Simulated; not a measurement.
Crystal: LiHg.

```xyz
2
Lattice="3.2870 0.0000 0.0000 0.0000 3.2870 0.0000 0.0000 0.0000 3.2870" Properties=species:S:1:pos:R:3 pbc="T T T"
Hg    1.6435    1.6435    1.6435
Li    0.0000    0.0000    0.0000
```

| Property | Result |
| --- | --- |
| Program | unnamed code |
| Task | relaxation of cell and atoms |
| Functional | BLYP |
| Potentials or basis | built-in PAW |
| Cutoff | 420 eV (not typed: the program's choice for these potentials) |
| k mesh | 8 × 8 × 8 |
| Occupations | fermi-dirac, width 0.05 eV |
| Spin | no spin polarisation |

At the start: volume 17.76 Å³/atom.

Where does the relaxation end?

It ends after 4 steps and the volume is 20.49 Å³/atom (+15.4 %); space group Pm-3m (No. 221, to 0.05 Å).

Step by step:
```csv
step,energy change (eV),largest force (eV/Å),volume (Å³)
1,0.0000,0.0000,35.51
2,-0.0745,0.0000,40.86
3,-0.0745,0.0000,40.98
4,-0.0756,0.0000,40.98
```

Final structure:
```
CELL_PARAMETERS angstrom
3.44777 0.00000 0.00000
0.00000 3.44777 0.00000
0.00000 0.00000 3.44777
ATOMIC_POSITIONS crystal
Hg 0.50000 0.50000 0.50000
Li 0.00000 0.00000 0.00000
```

Caveat: the volume moved by over 15 %; the plane-wave basis is chosen anew once the cell has moved, so the energies of steps on either side of that aren't comparable; the PAW data sets come from PBE, with cores solved anew for the run's functional, which leaves a small shift of forces and pressure.

Run time: the BLYP cell relaxation behind this (2 atoms in its input) took 2.6 s of wall time on 2 threads of Arm Neoverse V2, with a peak memory of 0.3 GiB. The command was `dft run input.yaml --threads 2 --pin off --max-ram 5632MiB --backend cpu --events-out ev --progress --plain --runs-dir out`. The host was shared, so the time is rough. The program was a development build.
